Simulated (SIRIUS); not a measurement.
# YS (Fm-3m) in SIRIUS: reference runs, part 3 of 4

SIRIUS 7.12.0. The steps go on from the part before.

## Step 6: Equation of state, PBE, 21.07 Å³/atom (volume scaled by 1.02)

The input, sirius.json:

```json
{
  "control": {
    "processing_unit": "cpu",
    "std_evp_solver_name": "lapack",
    "gen_evp_solver_name": "lapack",
    "verbosity": 2,
    "print_forces": false,
    "ortho_rf": true,
    "use_second_variation": true,
    "rmt_max": 3.0,
    "num_bands_to_print": 24,
    "save_wf": true
  },
  "parameters": {
    "electronic_structure_method": "full_potential_lapwlo",
    "xc_functionals": ["XC_GGA_X_PBE", "XC_GGA_C_PBE"],
    "core_relativity": "dirac",
    "valence_relativity": "iora",
    "num_fv_states": 26,
    "smearing": "fermi_dirac",
    "smearing_width": 0.0018374661,
    "pw_cutoff": 20,
    "gk_cutoff": 3.46,
    "lmax_apw": 10,
    "lmax_rho": 8,
    "lmax_pot": 8,
    "num_mag_dims": 0,
    "auto_rmt": 0,
    "ngridk": [8, 8, 8],
    "shiftk": [0, 0, 0],
    "num_dft_iter": 80,
    "energy_tol": 1e-07,
    "density_tol": 1e-05,
    "use_symmetry": true
  },
  "settings": {"tol_ne": 1e-10},
  "iterative_solver": {"type": "exact"},
  "mixer": {"type": "anderson", "beta": 0.5, "max_history": 8},
  "unit_cell": {
    "lattice_vectors": [[0.0, 5.2190841559, 5.2190841559], [5.2190841559, 0.0, 5.2190841559], [5.2190841559, 5.2190841559, 0.0]],
    "atom_types": ["S", "Y"],
    "atom_files": {"S": "S.json", "Y": "Y.json"},
    "atoms": {"S": [[0.0, 0.0, 0.0]], "Y": [[0.5, 0.5, 0.5]]}
  }
}
```

The input, S.json:

```json
{
  "name": "sulphur",
  "symbol": "S",
  "number": 16,
  "mass": 32.065,
  "rmin": 1e-06,
  "rmt": 2.29,
  "nrmt": 800,
  "rinf": 13.52,
  "core": "1s2s",
  "valence": [
    {"basis": [{"enu": 0.13, "dme": 0, "n": 0, "auto": 0}, {"enu": 0.13, "dme": 1, "n": 0, "auto": 0}]},
    {"l": 0, "n": 1, "basis": [{"enu": 0.0934, "dme": 0, "n": 0, "auto": 0}]},
    {"l": 1, "n": 2, "basis": [{"enu": 0.23, "dme": 0, "n": 0, "auto": 0}]},
    {"l": 2, "n": 3, "basis": [{"enu": 0.23, "dme": 0, "n": 0, "auto": 0}]},
    {"l": 3, "n": 4, "basis": [{"enu": 0.23, "dme": 0, "n": 0, "auto": 0}]}
  ],
  "lo": [
    {
      "l": 0,
      "basis": [{"enu": 0.0934, "dme": 0, "n": 0, "auto": 0}, {"enu": 0.0934, "dme": 1, "n": 0, "auto": 0}]
    },
    {
      "l": 0,
      "basis": [{"enu": 0.0934, "dme": 1, "n": 0, "auto": 0}, {"enu": 0.0934, "dme": 2, "n": 0, "auto": 0}]
    },
    {
      "l": 0,
      "basis": [{"enu": 0.0934, "dme": 0, "n": 0, "auto": 0}, {"enu": 2.3817, "dme": 0, "n": 0, "auto": 0}]
    },
    {"l": 1, "basis": [{"enu": 0.23, "dme": 0, "n": 0, "auto": 0}, {"enu": 0.23, "dme": 1, "n": 0, "auto": 0}]},
    {
      "l": 1,
      "basis": [{"enu": -5.2582, "dme": 0, "n": 2, "auto": 1}, {"enu": -5.2582, "dme": 1, "n": 2, "auto": 1}]
    },
    {
      "l": 1,
      "basis": [{"enu": -5.2582, "dme": 1, "n": 2, "auto": 1}, {"enu": 0.23, "dme": 0, "n": 0, "auto": 0}]
    },
    {"l": 1, "basis": [{"enu": 0.23, "dme": 0, "n": 0, "auto": 0}, {"enu": 3.7387, "dme": 0, "n": 0, "auto": 0}]},
    {"l": 2, "basis": [{"enu": 0.23, "dme": 0, "n": 0, "auto": 0}, {"enu": 0.23, "dme": 1, "n": 0, "auto": 0}]},
    {"l": 2, "basis": [{"enu": 0.23, "dme": 1, "n": 0, "auto": 0}, {"enu": 0.23, "dme": 2, "n": 0, "auto": 0}]},
    {"l": 2, "basis": [{"enu": 0.23, "dme": 0, "n": 0, "auto": 0}, {"enu": 3.2048, "dme": 0, "n": 0, "auto": 0}]},
    {"l": 3, "basis": [{"enu": 0.23, "dme": 0, "n": 0, "auto": 0}, {"enu": 0.23, "dme": 1, "n": 0, "auto": 0}]}
  ],
  "free_atom": [... radial grid and density of the free atom, the start of the SCF ...]
}
```

The input, Y.json:

```json
{
  "name": "yttrium",
  "symbol": "Y",
  "number": 39,
  "mass": 88.90585,
  "rmin": 1e-06,
  "rmt": 2.54,
  "nrmt": 800,
  "rinf": 18.73,
  "core": "1s2s2p3s3p",
  "valence": [
    {"basis": [{"enu": 0.13, "dme": 0, "n": 0, "auto": 0}, {"enu": 0.13, "dme": 1, "n": 0, "auto": 0}]},
    {"l": 0, "n": 1, "basis": [{"enu": 0.23, "dme": 0, "n": 0, "auto": 0}]},
    {"l": 1, "n": 2, "basis": [{"enu": 0.23, "dme": 0, "n": 0, "auto": 0}]},
    {"l": 2, "n": 3, "basis": [{"enu": 0.23, "dme": 0, "n": 0, "auto": 0}]},
    {"l": 3, "n": 4, "basis": [{"enu": 0.23, "dme": 0, "n": 0, "auto": 0}]}
  ],
  "lo": [
    {"l": 0, "basis": [{"enu": 0.23, "dme": 0, "n": 0, "auto": 0}, {"enu": 0.23, "dme": 1, "n": 0, "auto": 0}]},
    {
      "l": 0,
      "basis": [{"enu": -1.4325, "dme": 0, "n": 4, "auto": 1}, {"enu": -1.4325, "dme": 1, "n": 4, "auto": 1}]
    },
    {
      "l": 0,
      "basis": [{"enu": -1.4325, "dme": 1, "n": 4, "auto": 1}, {"enu": 0.23, "dme": 0, "n": 0, "auto": 0}]
    },
    {"l": 0, "basis": [{"enu": 0.23, "dme": 0, "n": 0, "auto": 0}, {"enu": 2.71, "dme": 0, "n": 0, "auto": 0}]},
    {"l": 1, "basis": [{"enu": 0.23, "dme": 0, "n": 0, "auto": 0}, {"enu": 0.23, "dme": 1, "n": 0, "auto": 0}]},
    {
      "l": 1,
      "basis": [{"enu": -0.6989, "dme": 0, "n": 4, "auto": 1}, {"enu": -0.6989, "dme": 1, "n": 4, "auto": 1}]
    },
    {
      "l": 1,
      "basis": [{"enu": -0.6989, "dme": 1, "n": 4, "auto": 1}, {"enu": 0.23, "dme": 0, "n": 0, "auto": 0}]
    },
    {"l": 1, "basis": [{"enu": 0.23, "dme": 0, "n": 0, "auto": 0}, {"enu": 3.082, "dme": 0, "n": 0, "auto": 0}]},
    {"l": 2, "basis": [{"enu": 0.23, "dme": 0, "n": 0, "auto": 0}, {"enu": 0.23, "dme": 1, "n": 0, "auto": 0}]},
    {
      "l": 2,
      "basis": [{"enu": -5.2386, "dme": 0, "n": 3, "auto": 1}, {"enu": -5.2386, "dme": 1, "n": 3, "auto": 1}]
    },
    {
      "l": 2,
      "basis": [{"enu": -5.2386, "dme": 1, "n": 3, "auto": 1}, {"enu": 0.23, "dme": 0, "n": 0, "auto": 0}]
    },
    {"l": 2, "basis": [{"enu": 0.23, "dme": 0, "n": 0, "auto": 0}, {"enu": 3.454, "dme": 0, "n": 0, "auto": 0}]},
    {"l": 3, "basis": [{"enu": 0.23, "dme": 0, "n": 0, "auto": 0}, {"enu": 0.23, "dme": 1, "n": 0, "auto": 0}]},
    {"l": 3, "basis": [{"enu": 0.23, "dme": 0, "n": 0, "auto": 0}, {"enu": 2.927, "dme": 0, "n": 0, "auto": 0}]}
  ],
  "free_atom": [... radial grid and density of the free atom, the start of the SCF ...]
}
```

The input, sirius_start.json:

```json
{
  "control": {
    "processing_unit": "cpu",
    "std_evp_solver_name": "lapack",
    "gen_evp_solver_name": "lapack",
    "verbosity": 1,
    "print_forces": false,
    "ortho_rf": true,
    "use_second_variation": true,
    "rmt_max": 3.0,
    "num_bands_to_print": 24,
    "save_wf": false
  },
  "parameters": {
    "electronic_structure_method": "full_potential_lapwlo",
    "xc_functionals": ["XC_LDA_X", "XC_LDA_C_PW"],
    "core_relativity": "dirac",
    "valence_relativity": "iora",
    "num_fv_states": 26,
    "smearing": "fermi_dirac",
    "smearing_width": 0.0055123983,
    "pw_cutoff": 20,
    "gk_cutoff": 2.77,
    "lmax_apw": 10,
    "lmax_rho": 8,
    "lmax_pot": 8,
    "num_mag_dims": 0,
    "auto_rmt": 0,
    "ngridk": [3, 3, 3],
    "shiftk": [0, 0, 0],
    "num_dft_iter": 30,
    "energy_tol": 0.01,
    "density_tol": 0.05,
    "use_symmetry": true
  },
  "settings": {"tol_ne": 1e-10},
  "iterative_solver": {"type": "exact"},
  "mixer": {"type": "anderson", "beta": 0.5, "max_history": 8},
  "unit_cell": {
    "lattice_vectors": [[0.0, 5.2190841559, 5.2190841559], [5.2190841559, 0.0, 5.2190841559], [5.2190841559, 5.2190841559, 0.0]],
    "atom_types": ["S", "Y"],
    "atom_files": {"S": "S.json", "Y": "Y.json"},
    "atoms": {"S": [[0.0, 0.0, 0.0]], "Y": [[0.5, 0.5, 0.5]]}
  }
}
```

Potentials or basis: all-electron FP-LAPW, apw+lo standard.

The run is started by

```sh
$ OMP_NUM_THREADS=1 sirius.scf --input=sirius_start.json --output=start.json
$ OMP_NUM_THREADS=1 sirius.scf --input=sirius.json --output=output.json --task=1
```

It took 43 s on 1 thread of Arm Neoverse V1, shared host; peak memory 0.42 GiB.

Results (log left out):

- Free energy: -102996.6696 eV
- Band gap on the k mesh: none (metal or under the smearing width)
- All electrons inside the program's atomic spheres: Y 36.76; S 14.93 (radii S 2.29, Y 2.54 bohr)

## Step 7: Equation of state, PBE, 21.48 Å³/atom (volume scaled by 1.04)

sirius.json, as its differences from that of step 6:

```diff
@@ -39,3 +39,3 @@
   "unit_cell": {
-    "lattice_vectors": [[0.0, 5.2190841559, 5.2190841559], [5.2190841559, 0.0, 5.2190841559], [5.2190841559, 5.2190841559, 0.0]],
+    "lattice_vectors": [[0.0, 5.2529752624, 5.2529752624], [5.2529752624, 0.0, 5.2529752624], [5.2529752624, 5.2529752624, 0.0]],
     "atom_types": ["S", "Y"],
```

The input, S.json:

```json
{
  "name": "sulphur",
  "symbol": "S",
  "number": 16,
  "mass": 32.065,
  "rmin": 1e-06,
  "rmt": 2.29,
  "nrmt": 800,
  "rinf": 13.52,
  "core": "1s2s",
  "valence": [
    {"basis": [{"enu": 0.12, "dme": 0, "n": 0, "auto": 0}, {"enu": 0.12, "dme": 1, "n": 0, "auto": 0}]},
    {"l": 0, "n": 1, "basis": [{"enu": 0.0834, "dme": 0, "n": 0, "auto": 0}]},
    {"l": 1, "n": 2, "basis": [{"enu": 0.22, "dme": 0, "n": 0, "auto": 0}]},
    {"l": 2, "n": 3, "basis": [{"enu": 0.22, "dme": 0, "n": 0, "auto": 0}]},
    {"l": 3, "n": 4, "basis": [{"enu": 0.22, "dme": 0, "n": 0, "auto": 0}]}
  ],
  "lo": [
    {
      "l": 0,
      "basis": [{"enu": 0.0834, "dme": 0, "n": 0, "auto": 0}, {"enu": 0.0834, "dme": 1, "n": 0, "auto": 0}]
    },
    {
      "l": 0,
      "basis": [{"enu": 0.0834, "dme": 1, "n": 0, "auto": 0}, {"enu": 0.0834, "dme": 2, "n": 0, "auto": 0}]
    },
    {
      "l": 0,
      "basis": [{"enu": 0.0834, "dme": 0, "n": 0, "auto": 0}, {"enu": 2.3717, "dme": 0, "n": 0, "auto": 0}]
    },
    {"l": 1, "basis": [{"enu": 0.22, "dme": 0, "n": 0, "auto": 0}, {"enu": 0.22, "dme": 1, "n": 0, "auto": 0}]},
    {
      "l": 1,
      "basis": [{"enu": -5.2682, "dme": 0, "n": 2, "auto": 1}, {"enu": -5.2682, "dme": 1, "n": 2, "auto": 1}]
    },
    {
      "l": 1,
      "basis": [{"enu": -5.2682, "dme": 1, "n": 2, "auto": 1}, {"enu": 0.22, "dme": 0, "n": 0, "auto": 0}]
    },
    {"l": 1, "basis": [{"enu": 0.22, "dme": 0, "n": 0, "auto": 0}, {"enu": 3.7287, "dme": 0, "n": 0, "auto": 0}]},
    {"l": 2, "basis": [{"enu": 0.22, "dme": 0, "n": 0, "auto": 0}, {"enu": 0.22, "dme": 1, "n": 0, "auto": 0}]},
    {"l": 2, "basis": [{"enu": 0.22, "dme": 1, "n": 0, "auto": 0}, {"enu": 0.22, "dme": 2, "n": 0, "auto": 0}]},
    {"l": 2, "basis": [{"enu": 0.22, "dme": 0, "n": 0, "auto": 0}, {"enu": 3.1948, "dme": 0, "n": 0, "auto": 0}]},
    {"l": 3, "basis": [{"enu": 0.22, "dme": 0, "n": 0, "auto": 0}, {"enu": 0.22, "dme": 1, "n": 0, "auto": 0}]}
  ],
  "free_atom": [... radial grid and density of the free atom, the start of the SCF ...]
}
```

The input, Y.json:

```json
{
  "name": "yttrium",
  "symbol": "Y",
  "number": 39,
  "mass": 88.90585,
  "rmin": 1e-06,
  "rmt": 2.54,
  "nrmt": 800,
  "rinf": 18.73,
  "core": "1s2s2p3s3p",
  "valence": [
    {"basis": [{"enu": 0.12, "dme": 0, "n": 0, "auto": 0}, {"enu": 0.12, "dme": 1, "n": 0, "auto": 0}]},
    {"l": 0, "n": 1, "basis": [{"enu": 0.22, "dme": 0, "n": 0, "auto": 0}]},
    {"l": 1, "n": 2, "basis": [{"enu": 0.22, "dme": 0, "n": 0, "auto": 0}]},
    {"l": 2, "n": 3, "basis": [{"enu": 0.22, "dme": 0, "n": 0, "auto": 0}]},
    {"l": 3, "n": 4, "basis": [{"enu": 0.22, "dme": 0, "n": 0, "auto": 0}]}
  ],
  "lo": [
    {"l": 0, "basis": [{"enu": 0.22, "dme": 0, "n": 0, "auto": 0}, {"enu": 0.22, "dme": 1, "n": 0, "auto": 0}]},
    {
      "l": 0,
      "basis": [{"enu": -1.4425, "dme": 0, "n": 4, "auto": 1}, {"enu": -1.4425, "dme": 1, "n": 4, "auto": 1}]
    },
    {
      "l": 0,
      "basis": [{"enu": -1.4425, "dme": 1, "n": 4, "auto": 1}, {"enu": 0.22, "dme": 0, "n": 0, "auto": 0}]
    },
    {"l": 0, "basis": [{"enu": 0.22, "dme": 0, "n": 0, "auto": 0}, {"enu": 2.7, "dme": 0, "n": 0, "auto": 0}]},
    {"l": 1, "basis": [{"enu": 0.22, "dme": 0, "n": 0, "auto": 0}, {"enu": 0.22, "dme": 1, "n": 0, "auto": 0}]},
    {
      "l": 1,
      "basis": [{"enu": -0.7089, "dme": 0, "n": 4, "auto": 1}, {"enu": -0.7089, "dme": 1, "n": 4, "auto": 1}]
    },
    {
      "l": 1,
      "basis": [{"enu": -0.7089, "dme": 1, "n": 4, "auto": 1}, {"enu": 0.22, "dme": 0, "n": 0, "auto": 0}]
    },
    {"l": 1, "basis": [{"enu": 0.22, "dme": 0, "n": 0, "auto": 0}, {"enu": 3.072, "dme": 0, "n": 0, "auto": 0}]},
    {"l": 2, "basis": [{"enu": 0.22, "dme": 0, "n": 0, "auto": 0}, {"enu": 0.22, "dme": 1, "n": 0, "auto": 0}]},
    {
      "l": 2,
      "basis": [{"enu": -5.2486, "dme": 0, "n": 3, "auto": 1}, {"enu": -5.2486, "dme": 1, "n": 3, "auto": 1}]
    },
    {
      "l": 2,
      "basis": [{"enu": -5.2486, "dme": 1, "n": 3, "auto": 1}, {"enu": 0.22, "dme": 0, "n": 0, "auto": 0}]
    },
    {"l": 2, "basis": [{"enu": 0.22, "dme": 0, "n": 0, "auto": 0}, {"enu": 3.444, "dme": 0, "n": 0, "auto": 0}]},
    {"l": 3, "basis": [{"enu": 0.22, "dme": 0, "n": 0, "auto": 0}, {"enu": 0.22, "dme": 1, "n": 0, "auto": 0}]},
    {"l": 3, "basis": [{"enu": 0.22, "dme": 0, "n": 0, "auto": 0}, {"enu": 2.917, "dme": 0, "n": 0, "auto": 0}]}
  ],
  "free_atom": [... radial grid and density of the free atom, the start of the SCF ...]
}
```

sirius_start.json, as its differences from that of step 6:

```diff
@@ -39,3 +39,3 @@
   "unit_cell": {
-    "lattice_vectors": [[0.0, 5.2190841559, 5.2190841559], [5.2190841559, 0.0, 5.2190841559], [5.2190841559, 5.2190841559, 0.0]],
+    "lattice_vectors": [[0.0, 5.2529752624, 5.2529752624], [5.2529752624, 0.0, 5.2529752624], [5.2529752624, 5.2529752624, 0.0]],
     "atom_types": ["S", "Y"],
```

The run is started by

```sh
$ OMP_NUM_THREADS=1 sirius.scf --input=sirius_start.json --output=start.json
$ OMP_NUM_THREADS=1 sirius.scf --input=sirius.json --output=output.json --task=1
```

It took 43 s on 1 thread of Arm Neoverse V1, shared host; peak memory 0.43 GiB.

The run converged. Its results:

```
Free energy                                       : -102996.6670 eV
Band gap on the k mesh                            : none (metal or under the smearing width)
All electrons inside the program's atomic spheres : Y 36.74; S 14.92 (radii S 2.29, Y 2.54 bohr)
```

## Step 8: Equation of state, PBE, 21.89 Å³/atom (volume scaled by 1.06)

sirius.json, as its differences from that of step 7:

```diff
@@ -39,3 +39,3 @@
   "unit_cell": {
-    "lattice_vectors": [[0.0, 5.2529752624, 5.2529752624], [5.2529752624, 0.0, 5.2529752624], [5.2529752624, 5.2529752624, 0.0]],
+    "lattice_vectors": [[0.0, 5.2864346056, 5.2864346056], [5.2864346056, 0.0, 5.2864346056], [5.2864346056, 5.2864346056, 0.0]],
     "atom_types": ["S", "Y"],
```

S.json is that of step 7.

Y.json is that of step 7.

sirius_start.json, as its differences from that of step 7:

```diff
@@ -39,3 +39,3 @@
   "unit_cell": {
-    "lattice_vectors": [[0.0, 5.2529752624, 5.2529752624], [5.2529752624, 0.0, 5.2529752624], [5.2529752624, 5.2529752624, 0.0]],
+    "lattice_vectors": [[0.0, 5.2864346056, 5.2864346056], [5.2864346056, 0.0, 5.2864346056], [5.2864346056, 5.2864346056, 0.0]],
     "atom_types": ["S", "Y"],
```

The run is started by

```sh
$ OMP_NUM_THREADS=1 sirius.scf --input=sirius_start.json --output=start.json
$ OMP_NUM_THREADS=1 sirius.scf --input=sirius.json --output=output.json --task=1
```

Run time: 46 s. Hardware: 1 thread of Arm Neoverse V1, shared host; peak memory 0.43 GiB.

Results (log left out):

```
Free energy                                       : -102996.6556 eV
Band gap on the k mesh                            : none (metal or under the smearing width)
All electrons inside the program's atomic spheres : Y 36.72; S 14.90 (radii S 2.29, Y 2.54 bohr)
```

## Step 9: Equation of state, PBE

Potentials or basis: all-electron FP-LAPW, apw+lo standard.

No new run: the results of the series are fitted here.

Results:

* Equilibrium volume: 21.15 Å³/atom
* Bulk modulus: 94 GPa
* Pressure derivative of the bulk modulus: 4.3

Energy against volume, from the lowest point:
```tsv
volume (Å³/atom)	energy (meV/atom)
19.414	48.69
19.827	27.22
20.240	12.38
20.653	3.48
21.066	0.00
21.479	1.27
21.892	6.97
```

PBE usually gives volumes a little too large and moduli too small. Zero-point motion and thermal expansion aren't in these numbers.

(Part 3 of 4 ends here.)
